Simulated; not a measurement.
## AlGaP₂: from supercell energies to defect levels (Si on the P site)

All numbers below come from DFT PBE, scalar-relativistic, plane waves, PAW. (420 eV cutoff, 2×2×2 k-mesh, shifted by half a step, Gaussian smearing of 0.01 eV, collinear spin in charge 0 alone)

Host crystal, relaxed:

```
Al Ga P
1.0
     3.89608    0.00000    0.00000
     0.00000    3.89608    0.00000
     0.00000    0.00000    5.50200
Al Ga P
1 1 2
Direct
  0.50000 0.50000 0.50000
  0.00000 0.00000 0.00000
  0.00000 0.50000 0.25116
  0.50000 0.00000 0.74884
```

The Si on the P site was set at (0.000, 0.500, 0.251) of the host cell, in a supercell of 32 sites (668 Å³), relaxed at fixed cell in each charge q. The host's Kohn–Sham gap is 1.63 eV and its static dielectric constant 11.6 (mean). For each charge: the supercell's free energy over the neutral one with q electrons exchanged at the valence band top, F(q) − F(0) + qE_v; the image-charge term; and the term that aligns the potential far from the defect with the host's.

```csv
q,F(q) − F(0) + qE_v (eV),image charge (eV),alignment (eV)
+1,0.185,0.205,-0.134
0,0.000,0.000,0.000
-1,-0.048,0.205,-0.013
```

Q: Add the terms and find the levels between neighbouring charges, ε(q/q′) = [A(q′) − A(q)]/(q − q′), with and without the two corrections.

A: A(q): 0.256 eV for +1, 0.000 eV for 0, 0.144 eV for -1.
```tsv
level	corrected (eV over E_v)	uncorrected (eV)
(+1/0)	-0.26	-0.18
(0/-1)	0.14	-0.05
```

As a check, a point charge in a simple cubic cell of this volume has q²αe²/(2εL) = 0.202 q² eV (e² = 14.40 eV Å, α = 2.837, L = 8.74 Å); the shape of the real cell can change it somewhat. The term grows as q², so it pushes donor levels down and acceptor levels up. The program doubts the alignment for q = +1, -1, so levels beside it are uncertain by about that term.

Q: Which of these charges is lowest with the Fermi level at the valence band top, at mid-gap and at the conduction band bottom?

A: The line A(q) + qE_F that lies lowest gives the charge: 0 at E_F = 0.00 eV, -1 at E_F = 0.82 eV, -1 at E_F = 1.63 eV. (+1/0) falls outside this Kohn–Sham gap, so the change of charge isn't reached within it; the real gap is usually wider and may hold a localised level, while a level that comes from a carrier in the host's bands only marks the band edge and moves with it. In charge +1, 0 the cell has partly filled levels, from a carrier spread over the host's bands, a defect level that the small cell broadens into a band, or a degenerate defect level that the symmetric start can't split, so the levels beside it are doubtful. In charge +1 the extra carrier may sit in the host's bands, sampled away from their edge; a term of -0.26 eV would put the level beside it at that edge (it also undoes corrections that don't apply to a spread carrier) and isn't included above. Charges beyond those computed could lie lower near the band edges.

Q: The neutral defect forms at 2.47 eV with atoms taken from and returned to the elements. What are the formation energies at those three Fermi levels, and what share of sites would hold the defect at 1200 K with E_F at mid-gap, if the host still stood at that temperature?

A: E_f = E_f(0) + A(q) + qE_F = 2.47, 1.79, 0.98 eV. In the dilute limit the share is exp(−E_f/k_BT) = exp(−1.793/0.1034) = 2.9×10⁻⁸, leaving out degeneracy and vibrational entropy. Both elements stand at their elemental potentials, a limit that the host or competing compounds often put out of reach. The small cell and the narrow Kohn–Sham gap leave errors of tenths of an eV or more, which change the share by orders of magnitude.

Cost: 8 of the runs behind this needed 1.4 to 86 s of wall time each (median 17 s), on 1 to 4 threads of Arm Neoverse V2 (where recorded). Of these: PBE single point, 7.1 s on 4 threads; PBE relaxation (3 runs), 40 to 86 s each on 4 threads. Launch command of the longest: `dft run input.yaml --threads 4 --pin off --max-ram 6144MiB --backend cpu --events-out ev --progress --plain --runs-dir out`. The times give a sense of scale, and aren't a controlled comparison. Some machines were shared, so the times are rough. The program was a development build.
